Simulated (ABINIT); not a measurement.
# CsH (Fm-3m) in ABINIT: notebook, part 3 of 3

ABINIT 10.8.3 (patched build).

## Step 6: Phonons, LDA

run.abi reads:

```
ndtset 3

pp_dirpath "./"
pseudos "Cs.upf, H.upf"

acell 4.5085128368 4.5085128368 4.5085128368 Angstrom
rprim
     0.0000000000     0.7071067812     0.7071067812
     0.7071067812     0.0000000000     0.7071067812
     0.7071067812     0.7071067812     0.0000000000
ntypat 2
znucl 55 1
natom 2
typat 1 2
xred
            0.0            0.0            0.0
            1/2            1/2            1/2

ecut 28.0

ngkpt 4 4 4
nshiftk 4
shiftk
     0.5000000000     0.5000000000     0.5000000000
     0.5000000000     0.0000000000     0.0000000000
     0.0000000000     0.5000000000     0.0000000000
     0.0000000000     0.0000000000     0.5000000000

ixc 7

nband 5
occopt 1

nstep 80
diemac 6.0

prteig 0
prtebands 0
prtwf 0
prtden 0
prtpot 0

kptopt1 1
tolvrs1 1.0e-15
prtwf1 1

iscf2 -3
rfelfd2 2
rfdir2 1 1 1
getwfk2 1
kptopt2 2
nqpt2 1
qpt2 0.0 0.0 0.0
tolwfr2 1.0e-18
prtwf2 1

rfelfd3 3
rfphon3 1
rfatpol3 1 2
rfdir3 1 1 1
getwfk3 1
getddk3 2
kptopt3 2
nqpt3 1
qpt3 0.0 0.0 0.0
tolvrs3 1.0e-10
```

mrgddb.in reads:

```
merged_DDB
CsH
2
runo_DS1_DDB
runo_DS3_DDB
```

anaddb.abi reads:

```
ddb_filepath "merged_DDB"
output_file "anaddb.abo"
outdata_prefix "ana"
asr 2
chneut 1
dipdip 1
dieflag 1
enunit 0
nfreq 1
frmin 0.0
frmax 0.0
eivec 1
nph1l 1
qph1l 0.0 0.0 0.0 1.0
nph2l 3
qph2l
  1.0 0.0 0.0 0.0
  0.0 1.0 0.0 0.0
  0.0 0.0 1.0 0.0
```

Potentials or basis: PseudoDojo NC SR LDA v0.4.1 standard.

On the command line:

```
abinit run.abi > log 2>&1
mrgddb < mrgddb.in > mrgddb.log 2>&1
anaddb anaddb.abi > anaddb.log 2>&1
```

run.abo:

```text
.Version 10.8.3 of ABINIT
 DATASET    1 : space group Fm -3 m (#225); Bravais cF (face-center cubic)
================================================================================
 Values of the parameters that define the memory need for DATASET  1.
     intxc =       0    ionmov =       0      iscf =       7    lmnmax =       8
     lnmax =       8     mgfft =      45  mpssoang =       4    mqgrid =    3001
     natom =       2  nloc_mem =       1    nspden =       1   nspinor =       1
    nsppol =       1      nsym =      48    n1xccc =    2501    ntypat =       2
    occopt =       1   xclevel =       1
       mpw =        3108          nfft =       91125          nkpt =          10
================================================================================
================================================================================

 DATASET    2 : space group Fm -3 m (#225); Bravais cF (face-center cubic)
================================================================================
 Values of the parameters that define the memory need for DATASET  2 (RF).
     intxc =       0      iscf =      -3    lmnmax =       8     lnmax =       8
     mgfft =      45  mpssoang =       4    mqgrid =    3001     natom =       2
  nloc_mem =       1    nspden =       1   nspinor =       1    nsppol =       1
      nsym =      48    n1xccc =    2501    ntypat =       2    occopt =       1
   xclevel =       1
      nfft =       91125          nkpt =         128
================================================================================
================================================================================

 DATASET    3 : space group Fm -3 m (#225); Bravais cF (face-center cubic)
================================================================================
 Values of the parameters that define the memory need for DATASET  3 (RF).
     intxc =       0      iscf =       7    lmnmax =       8     lnmax =       8
     mgfft =      45  mpssoang =       4    mqgrid =    3001     natom =       2
  nloc_mem =       1    nspden =       1   nspinor =       1    nsppol =       1
      nsym =      48    n1xccc =    2501    ntypat =       2    occopt =       1
   xclevel =       1
      nfft =       91125          nkpt =         128
================================================================================
[... 724 lines left out ...]

   3    4   3    4         3.2347392555        -0.0000000000

  Effective charges, in cartesian coordinates,
  (from electric field response)
   if specified in the inputs, charge neutrality has been imposed
     j1       j2             matrix element
  dir pert dir pert     real part    imaginary part

   1    1   1    4         1.1232160058         0.0000000000
   1    2   1    4        -1.1232160058         0.0000000000

   2    1   2    4         1.1232160058         0.0000000000
   2    2   2    4        -1.1232160058         0.0000000000

   3    1   3    4         1.1232160058         0.0000000000
   3    2   3    4        -1.1232160058         0.0000000000

  Effective charges, in cartesian coordinates,
  (from phonon response)
   if specified in the inputs, charge neutrality has been imposed
     j1       j2             matrix element
  dir pert dir pert     real part    imaginary part

   1    4   1    1         1.1232160515         0.0000000000

   2    4   2    1         1.1232160515         0.0000000000
[... 5 lines left out ...]
   2    4   2    2        -1.1232160515         0.0000000000

   3    4   3    2        -1.1232160515         0.0000000000

  Phonon wavevector (reduced coordinates) :  0.00000  0.00000  0.00000
 Phonon energies in Hartree :
   0.000000E+00  0.000000E+00  0.000000E+00  1.599809E-03  1.599809E-03
   1.599809E-03
 Phonon frequencies in cm-1    :
   0.000000E+00  0.000000E+00  0.000000E+00  3.511176E+02  3.511176E+02
   3.511176E+02
[... 19 lines left out ...]
  Phonon at Gamma, with non-analyticity in the
  direction (cartesian coordinates)  0.00000  0.00000  1.00000
 Phonon energies in Hartree :
   0.000000E+00  0.000000E+00  0.000000E+00  1.599809E-03  1.599809E-03
   2.950513E-03
 Phonon frequencies in cm-1    :
   0.000000E+00  0.000000E+00  0.000000E+00  3.511176E+02  3.511176E+02
   6.475627E+02

== END DATASET(S) ==============================================================
================================================================================

 -outvars: echo values of variables after computation  --------
            acell      8.5198544967E+00  8.5198544967E+00  8.5198544967E+00 Bohr
           etotal1    -2.4026873810E+01
           etotal2    -9.2726217604E+00
           etotal3    -6.3443212846E+01
            fcart1    -0.0000000000E+00 -0.0000000000E+00 -0.0000000000E+00
                      -0.0000000000E+00 -0.0000000000E+00 -0.0000000000E+00
            fcart3     0.0000000000E+00  0.0000000000E+00  0.0000000000E+00
                       0.0000000000E+00  0.0000000000E+00  0.0000000000E+00
            rprim      0.0000000000E+00  7.0710678120E-01  7.0710678120E-01
                       7.0710678120E-01  0.0000000000E+00  7.0710678120E-01
                       7.0710678120E-01  7.0710678120E-01  0.0000000000E+00
           strten1     4.4611528425E-05  4.4611528425E-05  4.4611528425E-05
                       0.0000000000E+00  0.0000000000E+00  0.0000000000E+00
           strten3     0.0000000000E+00  0.0000000000E+00  0.0000000000E+00
                       0.0000000000E+00  0.0000000000E+00  0.0000000000E+00
           xangst      0.0000000000E+00  0.0000000000E+00  0.0000000000E+00
                       3.1880000000E+00  3.1880000000E+00  3.1880000000E+00
             xred      0.0000000000E+00  0.0000000000E+00  0.0000000000E+00
                       5.0000000000E-01  5.0000000000E-01  5.0000000000E-01
 Calculation completed.
```

Results:

```
Free energy                                             : -653.8045 eV
Pressure                                                : -1.3 GPa
Electronic dielectric tensor (diagonal)                 : 3.23
Born charges (mean of the diagonal)                     : Cs +1.12; H -1.12 e
Highest phonon frequency at Γ, LO-TO splitting left out : 351 cm⁻¹
Static dielectric tensor (diagonal)                     : 11.00
```

Phonon frequencies in cm⁻¹ (negative: imaginary):
```csv
q point,frequencies
"(0.000, 0.000, 0.000)",0 0 0 351 351 351
```

Electronic dielectric tensor:
```
3.23 0.00 0.00
0.00 3.23 0.00
0.00 0.00 3.23
```

Born effective charge tensors (e):
atom 1, Cs
```
1.12 0.00 0.00
0.00 1.12 0.00
0.00 0.00 1.12
```
atom 2, H
```
-1.12  0.00  0.00
 0.00 -1.12  0.00
 0.00  0.00 -1.12
```

Zone-centre frequencies with the macroscopic field, by direction of approach (cm⁻¹):
| direction | frequencies |
| --- | --- |
| (1, 0, 0) | 0 0 0 351 351 648 |
| (0, 1, 0) | 0 0 0 351 351 648 |
| (0, 0, 1) | 0 0 0 351 351 648 |

Static dielectric tensor, electrons and zone-centre modes:
```
11.00  0.00  0.00
 0.00 11.00  0.00
 0.00  0.00 11.00
```

The run has no spin-orbit coupling, so splittings on Cs are missing.

## Step 7: Phonons at a zone-boundary q, LDA (cell relaxed at zero pressure by an earlier run)

run.abi reads:

```
# Datasets
ndtset 2

# Pseudopotentials
pp_dirpath "./"
pseudos "Cs.upf, H.upf"

# Structure
acell 8.1410769934 8.1410769934 8.1410769934
rprim
     0.0000000000     0.7071067812     0.7071067812
     0.7071067812     0.0000000000     0.7071067812
     0.7071067812     0.7071067812     0.0000000000
ntypat 2
znucl 55 1
natom 2
typat 1 2
chkprim 0
chksymtnons 0
tolsym 1.0e-6
xred
            0.0            0.0            0.0
            1/2            1/2            1/2

# Plane-wave basis
ecut 37.0
ecutsm 0.5

# k points
ngkpt 4 4 4
nshiftk 4
shiftk
     0.5000000000     0.5000000000     0.5000000000
     0.5000000000     0.0000000000     0.0000000000
     0.0000000000     0.5000000000     0.0000000000
     0.0000000000     0.0000000000     0.5000000000

# Exchange and correlation
ixc 7

# Bands and occupations
nband 5
occopt 1

# SCF cycle
nstep 80
diemac 6.0

# Output
prteig 0
prtebands 0
prtwf 0
prtden 0
prtpot 0

# Dataset 1: ground state
kptopt1 1
tolvrs1 1.0e-15
prtwf1 1

# Dataset 2: atomic displacements at q = 0.5 0.5 0.5
rfphon2 1
rfatpol2 1 2
rfdir2 1 1 1
getwfk2 1
kptopt2 3
nqpt2 1
qpt2 1/2 1/2 1/2
tolvrs2 1.0e-8
```

Potentials or basis: PseudoDojo NC SR LDA v0.4.1 standard.

On the command line:

```
abinit run.abi > log 2>&1
```

run.abo:

```text
.Version 10.8.3 of ABINIT
 DATASET    1 : space group Fm -3 m (#225); Bravais cF (face-center cubic)
================================================================================
 Values of the parameters that define the memory need for DATASET  1.
     intxc =       0    ionmov =       0      iscf =       7    lmnmax =       8
     lnmax =       8     mgfft =      48  mpssoang =       4    mqgrid =    3001
     natom =       2  nloc_mem =       1    nspden =       1   nspinor =       1
    nsppol =       1      nsym =      48    n1xccc =    2501    ntypat =       2
    occopt =       1   xclevel =       1
       mpw =        4122          nfft =      110592          nkpt =          10
================================================================================
================================================================================

 DATASET    2 : space group Fm -3 m (#225); Bravais cF (face-center cubic)
================================================================================
 Values of the parameters that define the memory need for DATASET  2 (RF).
[... 420 lines left out ...]

 -outvars: echo values of variables after computation  --------
            acell      8.1410769934E+00  8.1410769934E+00  8.1410769934E+00 Bohr
           etotal1    -2.4028340447E+01
           etotal2     1.1944335086E+00
            fcart1    -0.0000000000E+00 -0.0000000000E+00 -0.0000000000E+00
                      -0.0000000000E+00 -0.0000000000E+00 -0.0000000000E+00
            fcart2     0.0000000000E+00  0.0000000000E+00  0.0000000000E+00
                       0.0000000000E+00  0.0000000000E+00  0.0000000000E+00
            rprim      0.0000000000E+00  7.0710678120E-01  7.0710678120E-01
                       7.0710678120E-01  0.0000000000E+00  7.0710678120E-01
                       7.0710678120E-01  7.0710678120E-01  0.0000000000E+00
           strten1     1.1775366384E-07  1.1775366384E-07  1.1775366384E-07
                       0.0000000000E+00  0.0000000000E+00  0.0000000000E+00
           strten2     0.0000000000E+00  0.0000000000E+00  0.0000000000E+00
                       0.0000000000E+00  0.0000000000E+00  0.0000000000E+00
           xangst      0.0000000000E+00  0.0000000000E+00  0.0000000000E+00
                       3.0462672180E+00  3.0462672180E+00  3.0462672180E+00
             xred      0.0000000000E+00  0.0000000000E+00  0.0000000000E+00
                       5.0000000000E-01  5.0000000000E-01  5.0000000000E-01
 Calculation completed.
```

What came out:

| Quantity | Value |
| --- | --- |
| Free energy | -653.8445 eV |
| Pressure | 0.0 GPa |
| Highest phonon frequency at the q point run | 740 cm⁻¹ |

Phonon frequencies in cm⁻¹ (negative: imaginary):
```csv
q point,frequencies
"(0.500, 0.500, 0.500)",42 42 64 568 568 740
```

## Step 8: The runs side by side

```tsv
task	potentials or basis	cell	k mesh	cutoff (eV)	smearing	atom with the dipole	nucleus	dipole directions	fine-grid cutoff	electron-positron correlation	pressure (GPa)
chemical shielding	JTH PAW LDA v2.0	as given	4 × 4 × 4, with 4 shifts	544	fixed	2	H	["x"]	1088.46 eV	-	-
positron lifetime	JTH PAW LDA v2.0	as given	5 × 5 × 5	544	fermi-dirac 0.05 eV	-	-	-	1088.46 eV	Boronski-Nieminen GGA	-
phonons and Raman activities	PseudoDojo NC SR LDA v0.4.1 standard	as given	4 × 4 × 4, with 4 shifts	762	fixed	-	-	-	-	-	-1.3
dielectric tensor	PseudoDojo NC SR LDA v0.4.1 standard	as given	4 × 4 × 4, with 4 shifts	762	fixed	-	-	-	-	-	-1.3
phonons	PseudoDojo NC SR LDA v0.4.1 standard	as given	4 × 4 × 4, with 4 shifts	762	fixed	-	-	-	-	-	-1.3
phonons at a zone-boundary q	PseudoDojo NC SR LDA v0.4.1 standard	cell relaxed at zero pressure by an earlier run	4 × 4 × 4, with 4 shifts	1007	fixed	-	-	-	-	-	0.0
```

Alike in all rows: level LDA; no spin polarisation.

Caveats: the shape-dependent bulk susceptibility term is left out (some runs); the PAW basis is incomplete for the positron (some runs).

Total energies depend on the potentials used, so only differences within one code and one set of settings carry meaning.
